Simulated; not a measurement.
**TaC: the effect of functional**

The system is TaC.

```
Ta C
1.0
     0.00000    2.20808    2.20808
     2.20808    0.00000    2.20808
     2.20808    2.20808    0.00000
Ta C
1 1
Cartesian
  0.0000 0.0000 0.0000
  2.2081 2.2081 2.2081
```

The cell isn't the ideal one: volume scaled by 0.98.

Alike in all runs:

| Quantity | Value |
| --- | --- |
| Program | unnamed code |
| Task | single point |
| Potentials or basis | all-electron LAPW, scalar-relativistic |
| Basis error allowed | 0.001 eV/atom |
| k mesh | 10 × 10 × 10 |
| Occupations | fermi-dirac, width 0.05 eV |
| Spin | no spin polarisation |

| functional | cutoff | pressure (GPa) |
| --- | --- | --- |
| LDA | 336 eV (chosen from the basis error) | ? |
| PBEsol | 335 eV (chosen from the basis error) | 5.3 |
| r2SCAN | 335 eV (chosen from the basis error) | 10.9 |

Question: What does the run with functional LDA give?

Answer: Pressure -0.9 GPa.

Runs at the PBE level aren't shown here.

Wall times with 2 atoms in the input: LDA single point, 13 s; PBEsol single point, 15 s; r2SCAN single point, 17 s. They ran on one thread of Arm Neoverse V1. This isn't a like-for-like benchmark. The hosts were shared, so the times are rough. The program was a development build.
